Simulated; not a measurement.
## Field gradients along an isostructural series (Pnma)

The numbers come from a DFT calculation (PBE, plane waves and PAW, scalar-relativistic, 420 eV cutoff). The cells come from the Materials Project (computed, not necessarily observed phases), with the atoms as given. Spin–orbit coupling is left out, which moves gradients at and beside heavy atoms (Cs) by some per cent and at some sites by far more. All compounds take space group Pnma with the same Wyckoff sites and nearly the same cell shape, and differ in the element M (K, Rb, Cs). Sites are named by their Wyckoff letter. V_zz in 10²¹ V/m².

| M | compound | source | cell edges (Å) | first shell of Ga on c | Ga on c: V_zz (η) | H on d: V_zz (η) | M on c: V_zz (η) |
| --- | --- | --- | --- | --- | --- | --- | --- |
| K | KGaH4 | MP | 8.975, 5.509, 7.229 | 4 H at 1.58–1.60 Å | ? | ? | ? |
| Rb | RbGaH4 | MP | 9.718, 5.921, 7.812 | 4 H at 1.59–1.61 Å | -1.99 (0.50) | 0.92 (0.01) | -0.68 (0.31) |
| Cs | CsGaH4 | MP | 10.196, 6.105, 8.112 | 4 H at 1.59–1.61 Å | -1.94 (0.48) | 0.93 (0.01) | -1.21 (0.19) |

Q: Estimate the values withheld for KGaH4.

A: Ga on c: -1.95 (0.34); H on d: 0.95 (0.02); K on c: 0.42 (0.97). Where η is near 1 the sign of V_zz means little.

Timing: 3 timed runs behind this (inputs of 24 atoms) took 30 to 79 s of wall time each, on one thread of various Arm Neoverse and Intel Xeon processors. Launch command: `dft run input.yaml --threads 1 --pin off --max-ram 2560MiB --backend cpu --events-out ev --progress --plain --runs-dir out`. The hosts were shared, so the times are rough. The program was a development build.
